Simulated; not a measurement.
Runs of the program on EuS. Symmetry: Fm-3m, No. 225, cubic system. Conventional cell: a = 5.957 Å, b = 5.957 Å, c = 5.957 Å, α = 90.00°, β = 90.00°, γ = 90.00°. Eu (site symmetry m-3m) has 6 S at 2.98 Å as nearest neighbours. S (site symmetry m-3m) is surrounded by 6 Eu at 2.98 Å.

| task | level | potentials or basis | cell | cutoff (eV) | smearing | basis error allowed | gap on the mesh (eV) | pressure (GPa) | moment (μB) |
| --- | --- | --- | --- | --- | --- | --- | --- | --- | --- |
| single point | PBE | all-electron LAPW, scalar-relativistic | as given | 206 | gaussian 0.026 eV | 0.001 eV/atom | none | -2.4 | 6.99 |
| band structure | PBEsol | all-electron LAPW, inner shells corrected to Dirac's equation | as given | 207 | fermi-dirac 0.05 eV | 0.001 eV/atom | - | -5.3 | 6.98 |
| single point | PBE | all-electron LAPW, scalar-relativistic | as given | 206 | gaussian 0.014 eV | 0.001 eV/atom | none | -2.4 | 6.99 |
| band structure | PBEsol | all-electron PAW datasets made for the crystal | as given | 280 | fermi-dirac 0.05 eV | - | - | (a) | 6.98 |
| single point | PBE | all-electron LAPW, scalar-relativistic | as given | 206 | gaussian 0.027 eV | 0.001 eV/atom | none | -2.4 | 6.99 |
| relaxation of cell and atoms | PBE | all-electron LAPW, scalar-relativistic | relaxed | - | fermi-dirac 0.05 eV | 0.001 eV/atom | - | 0.0 | 6.97 |
| single point | PBE | all-electron LAPW, scalar-relativistic | as given | 206 | gaussian 0.017 eV | 0.001 eV/atom | none | -2.4 | 6.99 |
| single point | PBE | all-electron LAPW, scalar-relativistic | as given | 206 | gaussian 0.011 eV | 0.001 eV/atom | none | -2.4 | 6.99 |

Alike in all rows: spin collinear, ferromagnetic start; k mesh 8 × 8 × 8.

Estimate the missing entries.

(a) -5.4.

Caveats: an open f shell can end in a state above the lowest; spin-orbit coupling is left out, which moves the levels of the heavy elements; a cell with one magnetic atom can't hold antiferromagnetic order, which such compounds often take; without U or exact exchange the f levels are misplaced, which can close gaps and shift moments and volumes.

A k mesh can miss the band edges, and the runs leave out spin-orbit coupling on Eu.

A gap of «none» marks a metal or a gap under the smearing width.

The runs don't all hold the same shells in valence.

Wall-clock times with 2 atoms in the input: PBE single point (5 runs), 13 to 15 s each; PBEsol band structure (2 runs), 20 to 22 s each; PBE cell relaxation, 67 s. They ran on 2 threads of Arm Neoverse V1 or Arm Neoverse V2. Launch command: `dft run input.yaml --threads 2 --pin off --max-ram 6144MiB --backend cpu --events-out ev --progress --plain --runs-dir out`. The times give a sense of scale, and aren't a controlled comparison. The hosts were shared with other jobs. The program was a development build.
